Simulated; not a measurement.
## Band structure of AlIr

```xyz
2
Lattice="2.9946 0.0000 0.0000 0.0000 2.9946 0.0000 0.0000 0.0000 2.9946" Properties=species:S:1:pos:R:3 pbc="T T T"
Al    0.0000    0.0000    0.0000
Ir    1.4973    1.4973    1.4973
```

Atom numbers follow the list: Al1, Ir2.

Conventional cell: a = 2.995 Å, b = 2.995 Å, c = 2.995 Å, α = 90.00°, β = 90.00°, γ = 90.00°. Al (atom 1) has 8 Ir at 2.59 Å as nearest neighbours. Ir (atom 2) has 8 Al at 2.59 Å as nearest neighbours.

Structure from Materials Project entry mp-1885 (possibly hypothetical), not relaxed further.

Spin–orbit coupling is left out, though it moves levels of the heavy atoms by tenths of an eV or more.

All numbers below come from DFT, PBE, all-electron LAPW, scalar-relativistic.

The runs use a Γ-centred 14×14×14 k mesh, Fermi–Dirac smearing of 0.05 eV, basis error target 0.5 meV/atom, no spin polarisation.

Points in fractions of the reciprocal vectors of this cell: Γ (0, 0, 0), X (0, 0.5, 0), M (0.5, 0.5, 0), R (0.5, 0.5, 0.5). The path joins them by straight lines in the order Γ–X–M–Γ–R–X–R–M; legs that retrace an earlier one aren't tabulated. Energies are in eV from the Fermi level.

Q: Is there a gap?

A: none: bands cross the Fermi level, a metal.

Q: List the levels between -8 and 6 eV at the symmetry points.

A: 
Γ: -5.89 (×2), -1.85 (×3), 4.18 (×3)
X: -7.35, -5.10, -3.78 (×2), -1.56, 0.21, 5.79
M: -5.77, -3.33 (×2), -3.31 (×2), -0.29, 2.21, 5.07
R: -6.82 (×3), -0.18 (×2), 0.94, 1.96 (×3)

Time and hardware: the run behind this (2 atoms in its input) took 24 s of wall time on one thread of Intel Xeon Platinum 8581C (Emerald Rapids). Command: `dft run input.yaml --threads 1 --pin off --max-ram 2048MiB --backend cpu --events-out ev --progress --plain --runs-dir out`. The host was shared with other jobs. The program was a development build.
